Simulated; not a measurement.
# ZrS under changes of volume

One of the cells (18.088 Å³/atom); the others are scaled copies at fixed shape and fractional positions:

```xyz
2
Lattice="0.0000 2.6250 2.6250 2.6250 0.0000 2.6250 2.6250 2.6250 0.0000" Properties=species:S:1:pos:R:3 pbc="T T T"
Zr    0.0000    0.0000    0.0000
S     2.6250    2.6250    2.6250
```

| Property | Result |
| --- | --- |
| Program | unnamed code |
| Functional | PBE |
| Potentials or basis | all-electron LAPW, scalar-relativistic |
| Cutoff | 229 eV (chosen from the basis error) |
| Basis error allowed | 0.0005 eV/atom |
| k mesh | 9 × 9 × 9 |
| Occupations | fermi-dirac, width 0.05 eV |
| Spin | no spin polarisation |

```csv
volume (Å³/atom),energy over the lowest point (meV/atom),pressure (GPa)
17.003,18.28,7.4
17.364,5.57,4.0
17.726,0.00,1.0
18.088,0.81,-1.6
18.450,7.34,-4.0
18.811,18.98,-6.1
19.173,?,?
```

Problem. What does the run at 19.173 Å³/atom give?

Solution. Energy over the lowest point 35.18 meV/atom; pressure -8.1 GPa.

Worked out: A Birch-Murnaghan fit of order 3 (a polynomial in V^(-2/3)) to the other rows has its minimum at 17.86 Å³/atom with B0 = V·E''(V) = 134 GPa and B' = 4.5. It gives 35.22 meV/atom at 19.173 Å³/atom, against the run's 35.18, and -dE/dV = -8.1 GPa, against -8.1.

Energies are extrapolated to zero smearing.

Time and hardware: 7 timed runs behind this (PBE single point; inputs of 2 atoms) needed 6.7 to 8.2 s of wall time each (median 8.2 s), on one thread of Arm Neoverse V1. Launch command: `dft run input.yaml --threads 1 --pin off --max-ram 2560MiB --backend cpu --events-out ev --progress --plain --runs-dir out`. The hosts were shared, and the program was a development build.
